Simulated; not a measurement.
# YN (Fm-3m): notebook

One crystal, YN, is run at these levels: PBEsol+D3(BJ), PBEsol+D4, RPBE+D3(BJ); tasks: relaxation of cell and atoms.

Everything below comes from runs of the program. Logs are shortened: lines on timing, memory, paths and dates and some standing lists are left out, and cuts for length are marked.

### Step 1. The crystal as given

The structure is cubic, space group Fm-3m (No. 225). Conventional cell: a = 4.877 Å, b = 4.877 Å, c = 4.877 Å, α = 90.00°, β = 90.00°, γ = 90.00°. Around Y (site symmetry m-3m) lie 6 N at 2.44 Å. N (site symmetry m-3m) has 6 Y at 2.44 Å as nearest neighbours.

### Step 2. Relaxation of cell and atoms, PBEsol+D3(BJ)

The input, input.yaml:

```yaml
crystal:
  lattice:
    - [0.0, 2.4385, 2.4385]
    - [2.4385, 0.0, 2.4385]
    - [2.4385, 2.4385, 0.0]
  atoms:
    - { symbol: "Y", position: [0.0, 0.0, 0.0] }
    - { symbol: "N", position: [0.5, 0.5, 0.5] }
hamiltonian:
  xc: pbesol
  pseudopotentials: { kind: paw }
  dispersion: d3bj
kpoints:
  mp_grid: { grid: [9, 9, 9] }
scf:
  occupations: { method: fermi_dirac, width: 0.05 }
output:
  forces: true
  stress: true
  eigenvalues: true
relax:
  f_tol: 0.01
  max_steps: 40
  cell: { stress_tol: 0.05 }
```

Potentials or basis: built-in PAW.

Command:

```console
$ dft run input.yaml --threads 2 --pin off --max-ram 5632MiB --backend cpu --events-out ev --progress --plain --runs-dir out
```

Log:

```text
Warning: RAYON_NUM_THREADS=2 ignored (pool sized by the plan → 2); use --threads N
Engine: dft, aarch64-unknown-linux-gnu
Pseudopotentials: kind: paw
Pseudopotential: Y, paw, valence charge 11, recommended cutoff 420 eV (normal), Y.paw
Pseudopotential: N, paw, valence charge 5, recommended cutoff 420 eV (normal), N.paw
Functional definition: PBEsol
  exchange = pbesol_x
  correlation = pbesol_c
Crystal: 2 atoms, lattice volume = 29.000 Å³
Basis set: ecut = 420 eV, 537 PW (Γ), exchange–correlation on 48×48×48 points (8 copies of the dense FFT grid, shifted against one another)
Bands: 12, of which v1, the nominal top of the filled ones, is band 8 counted from 1 (7 counted from 0)
Symmetry: 48 space group operations
Space group: Fm-3m (ITA 225), of the structure as read, at distance tolerance 3.1e-5 Å
k-points: 35 of 729
Non-local potential: Y, projectors of the file, l = 0: 3, l = 1: 2, l = 2: 2, l = 3: 1
Non-local potential: N, projectors of the file, l = 0: 2, l = 1: 2, l = 2: 1
PAW form: soft (Blöchl's): semilocal exchange-correlation on the pseudo side does not see the compensation charge
PAW frozen core: Y, regenerated for the run's functional, and the local potential with it (the file was generated under x = pbe(κ = 0.804, μ = 0.2195149727645171), c = pbe(β = 0.06672455060314922))
PAW frozen core: N, regenerated for the run's functional, and the local potential with it (the file was generated under x = pbe(κ = 0.804, μ = 0.2195149727645171), c = pbe(β = 0.06672455060314922))
PAW one-centre angular grid: Y, 590 points (default); XC on 64 Gauss nodes
PAW one-centre angular grid: N, 110 points (default); XC on 64 Gauss nodes
Initial density: superposition of atomic densities (neutral atoms: chi_scale 0, normalization atom), corrected by the library's trained network
Initial wavefunctions: pseudopotential atomic-orbital guess
Functional: x = pbesol(κ = 0.804, μ = 0.12345679012345678), c = pbesol(β = 0.046)
SCF iter   1: F=—  HF=-4177.909090 eV  |F-HF|=—  |Δ(HF+E_count)|=         —  Δρ=1.43e-2  dr2=6.99e-2  ethr=1.77e-3  ⟨swp⟩=5.4  Hψ=2204  notcnv=0
preconditioner: auto → none  [insulator: Δε(μ)=0.212 eV  Ē_g=16.911 eV  σ=0.050 eV  W_gap=0.57  n_scr=8 (ndim 8)  ℏωp=25.8 eV  f_vac=0.000  D(μ)=0.13/eV (n_scr^D=0)  ε∞_Penn≈3.3]
SCF iter   2: F=—  HF=-4177.895506 eV  |F-HF|=—  |Δ(HF+E_count)|=   1.36e-2  Δρ=3.14e-3  dr2=3.95e-3  ethr=4.37e-4  ⟨swp⟩=1.9  Hψ=769  notcnv=0
SCF iter   3: F=—  HF=-4177.894767 eV  |F-HF|=—  |Δ(HF+E_count)|=   7.38e-4  Δρ=5.67e-4  dr2=6.18e-5  ethr=2.47e-5  ⟨swp⟩=2.0  Hψ=503  notcnv=0
SCF iter   4: F=—  HF=-4177.894771 eV  |F-HF|=—  |Δ(HF+E_count)|=   4.23e-6  Δρ=1.05e-4  dr2=2.06e-6  ethr=3.86e-7  ⟨swp⟩=2.3  Hψ=609  notcnv=0
iter 5 did not close the SCF: its close was put off for the readings that it lacked (scf_convergence_deferred on its scf_iter line)
SCF iter   5: F=-4177.894772 eV  HF=-4177.894772 eV  |F-HF|=4.04e-10  |Δ(HF+E_count)|=   9.87e-7  Δρ=1.13e-5  dr2=3.39e-8  ethr=1.29e-8  ⟨swp⟩=2.6  Hψ=634  notcnv=0
SCF iter   6: F=-4177.894772 eV  HF=-4177.894772 eV  |F-HF|=9.00e-11  |Δ(HF+E_count)|=   1.14e-8  Δρ=8.78e-7  dr2=1.62e-10  ethr=2.12e-10  ⟨swp⟩=2.1  Hψ=1306  notcnv=0
SCF 1 converged in 6 iterations: F = -4177.894772 eV  dr2 = 1.62e-10
relax step   1: F+E_penalty+E_count = -4177.89477249 eV  Δ(F+E_penalty+E_count) = +0.000e0 eV  max|allowed force component| = 3.694e-29 eV/Å  Δτ_max = 0.0000 Å  P = -5.849 GPa  Ω = 29.000 Å³  (6 SCF iters, dr2 threshold 1.00e-7 eV, accepted)
Crystal: 2 atoms, lattice volume = 26.956 Å³
Basis set: ecut = 420 eV, 531 PW (Γ), exchange–correlation on 48×48×48 points (8 copies of the dense FFT grid, shifted against one another)
Initial density: handed on by an earlier stage of this run
Initial wavefunctions: those handed on with the density
iter 1 solved again at ethr=1.35e-4 eV; its pass at ethr=3.10e-3 eV (dr2=2.16e-2 eV) is discarded
SCF iter   1: F=—  HF=-4177.897305 eV  |F-HF|=—  |Δ(HF+E_count)|=         —  Δρ=8.65e-3  dr2=2.25e-2  ethr=1.35e-4  ⟨swp⟩=1.0  Hψ=2984  notcnv=0
preconditioner: auto → none  [insulator: Δε(μ)=0.127 eV  Ē_g=17.304 eV  σ=0.050 eV  W_gap=0.54  n_scr=8 (ndim 8)  ℏωp=26.8 eV  f_vac=0.000  D(μ)=0.08/eV (n_scr^D=0)  ε∞_Penn≈3.4]
SCF iter   2: F=—  HF=-4177.892914 eV  |F-HF|=—  |Δ(HF+E_count)|=   4.39e-3  Δρ=1.80e-3  dr2=1.13e-3  ethr=1.35e-4  ⟨swp⟩=2.0  Hψ=592  notcnv=0
[... 52 lines left out ...]
iter 4 did not close the SCF: its close was put off for the readings that it lacked (scf_convergence_deferred on its scf_iter line)
SCF iter   4: F=-4177.913597 eV  HF=-4177.913597 eV  |F-HF|=5.46e-12  |Δ(HF+E_count)|=  2.44e-10  Δρ=2.25e-7  dr2=6.40e-12  ethr=3.96e-12  ⟨swp⟩=2.3  Hψ=613  notcnv=0
iter 5 did not close the SCF: its close was put off for the readings that it lacked (scf_convergence_deferred on its scf_iter line)
SCF iter   5: F=-4177.913597 eV  HF=-4177.913597 eV  |F-HF|=1.82e-12  |Δ(HF+E_count)|=  5.46e-12  Δρ=2.76e-8  dr2=1.01e-13  ethr=1.00e-12  ⟨swp⟩=1.0  Hψ=420  notcnv=0
iter 6 did not close the SCF: its close was put off for the readings that it lacked (scf_convergence_deferred on its scf_iter line)
SCF iter   6: F=-4177.913597 eV  HF=-4177.913597 eV  |F-HF|=9.09e-13  |Δ(HF+E_count)|=  9.09e-13  Δρ=4.32e-9  dr2=4.41e-15  ethr=1.00e-12  ⟨swp⟩=1.0  Hψ=420  notcnv=0
SCF iter   7: F=-4177.913597 eV  HF=-4177.913597 eV  |F-HF|=0.00e0  |Δ(HF+E_count)|=  9.09e-13  Δρ=5.65e-10  dr2=9.70e-17  ethr=1.00e-12  ⟨swp⟩=1.0  Hψ=980  notcnv=0
SCF 6 converged in 7 iterations: F = -4177.913597 eV  dr2 = 9.70e-17
relax step   6: F+E_penalty+E_count = -4177.91359684 eV  Δ(F+E_penalty+E_count) = -2.567e-5 eV  max|allowed force component| = 4.207e-30 eV/Å  Δτ_max = 0.0000 Å  P = -0.000 GPa  Ω = 28.004 Å³  energy of the carried Pulay correction = +2.284e-5 eV  (7 SCF iters, dr2 threshold 1.47e-8 eV, accepted)
iter 1 solved again at ethr=6.22e-8 eV; its pass at ethr=3.10e-3 eV (dr2=9.95e-6 eV) is discarded
SCF iter   1: F=—  HF=-4177.913512 eV  |F-HF|=—  |Δ(HF+E_count)|=         —  Δρ=6.80e-6  dr2=2.68e-9  ethr=6.22e-8  ⟨swp⟩=3.1  Hψ=3427  notcnv=0
preconditioner: auto → none  [metal: Δε(μ)=0.096 eV  Ē_g=17.107 eV  σ=0.050 eV  W_gap=0.43  n_scr=8 (ndim 8)  ℏωp=26.3 eV  f_vac=0.000  D(μ)=0.09/eV (n_scr^D=0)]
SCF iter   2: F=—  HF=-4177.913514 eV  |F-HF|=—  |Δ(HF+E_count)|=   1.84e-6  Δρ=3.08e-6  dr2=3.31e-10  ethr=1.67e-11  ⟨swp⟩=2.0  Hψ=700  notcnv=0
SCF iter   3: F=—  HF=-4177.913514 eV  |F-HF|=—  |Δ(HF+E_count)|=  8.51e-10  Δρ=8.88e-7  dr2=2.36e-11  ethr=2.07e-12  ⟨swp⟩=2.1  Hψ=667  notcnv=0
iter 4 did not close the SCF: its close was put off for the readings that it lacked (scf_convergence_deferred on its scf_iter line)
SCF iter   4: F=-4177.913514 eV  HF=-4177.913514 eV  |F-HF|=9.09e-13  |Δ(HF+E_count)|=  8.55e-11  Δρ=5.72e-8  dr2=5.61e-13  ethr=1.00e-12  ⟨swp⟩=1.0  Hψ=420  notcnv=0
iter 5 did not close the SCF: its close was put off for the readings that it lacked (scf_convergence_deferred on its scf_iter line)
SCF iter   5: F=-4177.913514 eV  HF=-4177.913514 eV  |F-HF|=9.09e-13  |Δ(HF+E_count)|=  9.09e-13  Δρ=1.13e-8  dr2=2.27e-14  ethr=1.00e-12  ⟨swp⟩=1.0  Hψ=420  notcnv=0
iter 6 did not close the SCF: its close was put off for the readings that it lacked (scf_convergence_deferred on its scf_iter line)
SCF iter   6: F=-4177.913514 eV  HF=-4177.913514 eV  |F-HF|=1.82e-12  |Δ(HF+E_count)|=  9.09e-13  Δρ=8.41e-10  dr2=1.63e-16  ethr=1.00e-12  ⟨swp⟩=1.0  Hψ=420  notcnv=0
iter 7 did not close the SCF: its close was put off for the readings that it lacked (scf_convergence_deferred on its scf_iter line)
SCF iter   7: F=-4177.913514 eV  HF=-4177.913514 eV  |F-HF|=9.09e-13  |Δ(HF+E_count)|=  1.82e-12  Δρ=1.75e-10  dr2=7.38e-18  ethr=1.00e-12  ⟨swp⟩=1.0  Hψ=420  notcnv=0
SCF iter   8: F=-4177.913514 eV  HF=-4177.913514 eV  |F-HF|=0.00e0  |Δ(HF+E_count)|=  1.82e-12  Δρ=2.02e-11  dr2=7.58e-20  ethr=1.00e-12  ⟨swp⟩=1.0  Hψ=980  notcnv=0
SCF 7 converged in 8 iterations: F = -4177.913514 eV  dr2 = 7.58e-20
relax step   7: F+E_penalty+E_count = -4177.91351419 eV  Δ(F+E_penalty+E_count) = +8.266e-5 eV  max|allowed force component| = 5.884e-30 eV/Å  Δτ_max = 0.0000 Å  P = -0.001 GPa  Ω = 28.004 Å³  stress off target by 1.04e-3 GPa  SCF on the basis re-selected at this cell (its energy is not comparable with the rows above)  (8 SCF iters)
basis re-selected at this cell: Δ(F+E_penalty+E_count) = +8.266e-5 eV, ΔP = -0.001 GPa vs the last step (what re-selecting the basis moved, of the pressure what is left beyond the Pulay correction that the steps carried, after the strain that the cell walked since its last selection, with what the two solves' SCF thresholds leave and, on support functions, any second-order correction that the steps lacked; it is no measure of the basis error at this ecutwfc). This SCF's stress stands 1.04e-3 GPa from its target on what of the cell is left free (relax.cell.stress_tol is 5.00e-2 GPa) and its largest allowed force component is 5.88e-30 eV/Å (relax.f_tol is 1.00e-2 eV/Å): within both
SCF converged after 8 iterations
Free energy (F): -4177.913514 eV
Harris-Foulkes:  -4177.913514 eV  (|F-HF|=0.00e0)
Internal energy: -4177.912771 eV  (E = F + TS)
E sigma→0 (E₀):  -4177.913142 eV
Entropy (-TS):   -0.000744 eV (-0.372 meV/atom)
Fermi energy:    12.443541 eV
--- Per-component energies (eV) ---
  E_band       = -40.846206
  E_kinetic    = 438.730611
  E_local      = -583.819961  (includes V_loc(G=0)·N_el)
  E_nonlocal   = 96.691745
  E_hartree    = 179.412263
  E_xc         = -234.020563
  E_vxc        = -277.877692  (∫ρ·V_xc dr)
  E_paw        = -2895.581110  (= ΣΔE_a)
  E_vpaw       = -73.395532  (= ΣTr[D̂ρ^β])
  E_aug_tail   = 0.000097  (compensation charges beyond the density's cutoff)
  E_ewald      = -1178.822090
  E_disp       = -0.680635  (pairwise vdW)
  E_core_change = 0.176872  (= ΣΔE_core)
  E_smearing   = -0.000744  (= −TS)
  E_closure    = 0.000000  (closes the sum)
  Σ components = -4177.913514   (vs F -4177.913514, Δ=0.00e0)
--- Forces (eV/Å), atoms counted from 1 ---
  atom   1  Y     -0.00000000     0.00000000     0.00000000
  atom   2  N      0.00000000    -0.00000000     0.00000000
  max |Σ_I F_I| component: 1.14e-29 eV/Å
--- Stress (GPa, compression-positive) ---
       -0.001037      -0.000000       0.000000
       -0.000000      -0.001037       0.000000
        0.000000      -0.000000      -0.001037
  P = ⅓ Tr σ = -0.0010 GPa (-0.010 kbar)
--- Band table (eV; the first three rows and the last of 35) ---
  k-point 0: bands = ["-28.0593", "-7.6996", "-7.6996", "-7.6996", "-0.5273", "12.4173", "12.4173", "12.4173", "15.5779", "15.5779", "15.5779", "16.9001"]
  k-point 1: bands = ["-28.0422", "-7.8843", "-7.7110", "-7.7110", "-0.2836", "11.6498", "11.9799", "11.9799", "15.6773", "15.8964", "15.8964", "17.5973"]
  k-point 2: bands = ["-27.9986", "-8.3118", "-7.7396", "-7.7396", "0.3064", "10.2466", "11.1565", "11.1565", "15.9942", "16.7309", "16.7309", "18.9762"]
  k-point 34: bands = ["-27.8666", "-8.5132", "-8.3343", "-8.1246", "0.4880", "10.0722", "10.8112", "10.9142", "15.9510", "17.1688", "20.1773", "20.5523"]
--- Relaxed structure (5 steps of the walk, 4 accepted, 2 SCFs on fresh bases) ---
  F+E_penalty+E_count = -4177.91351419 eV   max|allowed force component| = 5.884e-30 eV/Å   (the final SCF, on the basis selected at the relaxed cell)
  cell:  # Å, volume = 28.0041 Å³
    - [-7.153506423704735e-34, 2.410260039297866, 2.410260039297866]
    - [2.410260039297866, -3.46723325994468e-33, 2.410260039297866]
    - [2.410260039297866, 2.410260039297866, -2.955713855019512e-33]
  atoms:
    - { symbol: Y, position: [1.4497341766995878e-47, -1.6742091459950077e-47, -1.0007842381087475e-47] }
    - { symbol: N, position: [0.5, 0.5, 0.5] }
```

Run time: 3 s. Hardware: 2 threads of Arm Neoverse V2, shared host; peak memory 0.28 GiB.

Results:

- Free energy: -4177.9135 eV
- Relaxed volume: 14.00 Å³/atom
- Relaxed cell: a = 3.409 Å, b = 3.409 Å, c = 3.409 Å, α = 60.00°, β = 60.00°, γ = 60.00°
- Space group after relaxing (to 0.05 Å): Fm-3m (No. 225)
- Energy gained by relaxing: 9.4 meV/atom
- Ionic steps: 6
- Pressure after relaxing: 0.0 GPa
- Band gap on the k mesh: 0.10 eV, indirect (least direct gap 0.47 eV)

The path:
```tsv
step	energy change (eV)	largest force (eV/Å)	volume (Å³)
1	0.0000	0.0000	29.00
2	-0.0202	0.0000	28.08
3	-0.0203	0.0000	28.02
4	-0.0188	0.0000	28.02
5	-0.0188	0.0000	28.00
6	-0.0187	0.0000	28.00
```

Final structure:
```xyz
2
Lattice="0.0000 2.4103 2.4103 2.4103 0.0000 2.4103 2.4103 2.4103 0.0000" Properties=species:S:1:pos:R:3 pbc="T T T"
Y     0.0000    0.0000    0.0000
N     2.4103    2.4103    2.4103
```

Caveat: odd divisions of the mesh miss points on the zone boundary, where band edges often lie, so the gap on the mesh can be too wide; the plane-wave basis is chosen anew once the cell has moved, so the energies of steps on either side of that aren't comparable; the pressure holds a Pulay correction of +0.3 GPa for the finite cutoff; the PAW data sets come from PBE, with cores solved anew for the run's functional, which leaves a small shift of forces and pressure.

### Step 3. Relaxation of cell and atoms, PBEsol+D4

input.yaml, as its differences from that of step 2:

```diff
@@ -11,3 +11,3 @@
   pseudopotentials: { kind: paw }
-  dispersion: d3bj
+  dispersion: d4
 kpoints:
```

Potentials or basis: built-in PAW.

Command:

```console
$ dft run input.yaml --threads 2 --pin off --max-ram 5632MiB --backend cpu --events-out ev --progress --plain --runs-dir out
```

Wall time 3.7 s (2 threads of Arm Neoverse V2, shared host); peak memory 0.28 GiB.

The run converged. Its results:

| Item | Value |
| --- | --- |
| Free energy | -4177.6016 eV |
| Relaxed volume | 14.14 Å³/atom |
| Relaxed cell | a = 3.419 Å, b = 3.419 Å, c = 3.419 Å, α = 60.00°, β = 60.00°, γ = 60.00° |
| Space group after relaxing (to 0.05 Å) | Fm-3m (No. 225) |
| Energy gained by relaxing | 4.9 meV/atom |
| Ionic steps | 6 |
| Pressure after relaxing | 0.0 GPa |
| Band gap on the k mesh | 0.11 eV, indirect (least direct gap 0.50 eV) |

The path:
```
step  energy change (eV)  largest force (eV/Å)  volume (Å³)
   1              0.0000                0.0000        29.00
   2             -0.0110                0.0000        28.31
   3             -0.0111                0.0000        28.28
   4             -0.0099                0.0000        28.28
   5             -0.0099                0.0000        28.27
   6             -0.0099                0.0000        28.27
```

Final structure:
```
Y N
1.0
     0.00000    2.41787    2.41787
     2.41787    0.00000    2.41787
     2.41787    2.41787    0.00000
Y N
1 1
Direct
  0.00000 0.00000 0.00000
  0.50000 0.50000 0.50000
```

Levels at points of the mesh, in eV from the valence-band top:
```tsv
k point	band 6	band 7	band 8	band 9	band 10	band 11
(0.00, 0.00, 0.00)	0.00	0.00	0.00	3.15	3.15	3.15
```

Caveat: odd divisions of the mesh miss points on the zone boundary, where band edges often lie, so the gap on the mesh can be too wide; the plane-wave basis is chosen anew once the cell has moved, so the energies of steps on either side of that aren't comparable; the pressure holds a Pulay correction of +0.3 GPa for the finite cutoff; the PAW data sets come from PBE, with cores solved anew for the run's functional, which leaves a small shift of forces and pressure. A k mesh can miss the band edges.

[end of part 1 of 2]
